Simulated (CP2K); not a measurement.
ZrTiN2: single point with PBE

The system is ZrTiN2.

```xyz
4
Lattice="3.2219 0.0000 0.0000 0.0000 3.2219 0.0000 0.0000 0.0000 4.4597" Properties=species:S:1:pos:R:3 pbc="T T T"
Zr    0.0000    0.0000    0.0000
Ti    1.6110    1.6110    2.2298
N     1.6110    1.6110    0.0000
N     0.0000    0.0000    2.2298
```

The cell comes from a database or a generator and needn't be the stable form of this composition.

The cell isn't the ideal one: strain = 0.02.

```
Program                             : CP2K 2026.2
Task                                : single point
Functional                          : PBE
Potentials or basis                 : POTENTIAL_UZH Zr GTH-PBE-q12, Ti GTH-PBE-q12, N GTH-PBE-q5; TZVP-MOLOPT-PBE-GTH basis
Density cutoff                      : 6123 eV
k mesh                              : 6 × 6 × 5
Occupations                         : fermi-dirac, width 0.05 eV
Spin                                : no spin polarisation
SCF solver                          : diagonalisation with k points
Quickstep method                    : GPW
EPS_DEFAULT                         : 1.0E-10
EPS_SCF                             : 1.0E-6
MAX_SCF                             : 100
SCF_GUESS                           : ATOMIC
k points reduced by the point group : yes
Mesh centred on Gamma               : yes
CHOLESKY                            : OFF
EPS_EIGVAL                          : 1.0E-7
MIXING METHOD                       : BROYDEN_MIXING
MIXING ALPHA                        : 0.4
NBUFFER                             : 8
NGRIDS                              : 5
Basis sets                          : Zr TZVP-MOLOPT-PBE-GTH-q12, Ti TZVP-MOLOPT-PBE-GTH-q12, N TZVP-MOLOPT-PBE-GTH-q5
Potentials                          : Zr GTH-PBE-q12 of POTENTIAL_UZH, Ti GTH-PBE-q12 of POTENTIAL_UZH, N GTH-PBE-q5 of POTENTIAL_UZH
ADDED_MOS                           : [20]
REL_CUTOFF (Ry)                     : 60 Ry
MIXING BETA (1/bohr)                : 1.5 1/bohr
CUTOFF of the grids                 : 450 Ry
```

```json
{"Pressure": "-9.8 GPa", "Band gap on the k mesh": "none (metal or under the smearing width)", "Mulliken charges": "Zr +1.70; Ti +1.51; N -1.70, -1.51 e"}
```

Stress tensor (GPa, compression positive):
```
-10.99   0.00   0.00
  0.00 -10.99   0.00
  0.00   0.00  -7.41
```

Levels at points of the mesh, in eV from the Fermi level:
| k point | band 15 | band 16 | band 17 | band 18 | band 19 | band 20 |
| --- | --- | --- | --- | --- | --- | --- |
| (0.00, 0.00, 0.00) | -2.30 | -2.30 | -2.16 | -0.55 | -0.55 | -0.37 |
| (0.00, 0.50, 0.00) | -4.53 | -3.83 | 0.47 | 0.92 | 1.16 | 2.04 |
| (0.50, 0.50, 0.00) | -2.98 | -2.95 | -2.95 | -2.50 | 1.40 | 1.62 |

It took 85 s on 1 thread of Arm Neoverse V2 (shared host), peak memory 0.5 GiB.

Caveat: Mulliken charges move with the basis; the basis of atomic orbitals isn't converged, which shifts pressures, moduli and gaps.
